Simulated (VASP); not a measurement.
**AlCu3: single point with PBE**

The system is AlCu3.

```
Cu Al
1.0
     0.00000    2.88801    2.88801
     2.88801    0.00000    2.88801
     2.88801    2.88801    0.00000
Cu Al
3 1
Cartesian
  4.3073 4.3237 4.2329
  1.3941 1.4552 1.5169
  2.8917 2.9094 2.9270
  -0.0196 -0.0597 0.0213
```

The cell comes from a database or a generator and needn't be the stable form of this composition.

The cell isn't the ideal one: grid = ENCUT=900 k=8x8x8 ISMEAR=0 SIGMA=0.05 PREC=Accurate EDIFF=1e-08 LREAL=False ADDGRID=False LASPH=True; atoms moved at random, drawn with an rms of 0.1 Å.

- Program: VASP 6.6.1
- Task: single point
- Functional: PBE
- Potentials or basis: VASP PAW PBE potentials, release 64 (Cu, Al)
- Cutoff: 900 eV
- k mesh: 8 × 8 × 8
- Occupations: gaussian, width 0.05 eV
- Spin: no spin polarisation

| Quantity | Value |
| --- | --- |
| Pressure | 7.4 GPa |
| Largest force | 0.941 eV/Å |
| Band gap on the k mesh | none (metal or under the smearing width) |

Forces in eV/Å, atoms in the order of the input:
```
Cu   0.234 -0.040  0.910
Cu   0.323 -0.211 -0.374
Cu  -0.331 -0.263 -0.335
Al  -0.226  0.515 -0.201
```

Stress tensor (GPa, compression positive):
```
7.38 0.20 0.10
0.20 7.45 0.04
0.10 0.04 7.40
```

Levels at points of the mesh, in eV from the Fermi level:
```csv
k point,band 14,band 15,band 16,band 17,band 18,band 19,band 20,band 21,band 22,band 23
"(0.00, 0.00, 0.00)",-2.65,-2.53,-2.50,3.62,3.72,3.81,4.07,4.19,4.24,5.18
"(0.50, 0.00, 0.00)",-2.60,-2.50,-2.48,-2.26,2.50,2.75,2.87,3.14,3.67,5.61
"(0.00, 0.50, 0.00)",-2.58,-2.50,-2.45,-2.21,2.42,2.68,2.90,3.19,3.71,5.60
"(0.00, 0.00, 0.50)",-2.58,-2.47,-2.36,-2.10,2.34,2.68,2.90,3.17,3.67,5.56
"(0.50, 0.50, 0.50)",-2.58,-2.47,-2.36,-2.10,2.33,2.71,2.88,3.18,3.66,5.57
"(0.50, 0.50, 0.00)",-2.38,-2.38,-2.36,-2.15,-2.12,-2.07,1.99,2.33,10.75,11.08
"(0.00, 0.50, 0.50)",-2.39,-2.35,-2.32,-2.30,-2.06,-1.90,1.98,2.29,10.91,11.00
"(0.50, 0.00, 0.50)",-2.40,-2.37,-2.31,-2.30,-2.05,-1.91,1.98,2.30,10.91,11.01
```

It took 12 min on 1 thread of Intel(R) Xeon(R) Platinum 8259CL CPU @ 2.50GHz (Skylake/Cascade Lake), on a shared host, peak memory 0.7 GiB.
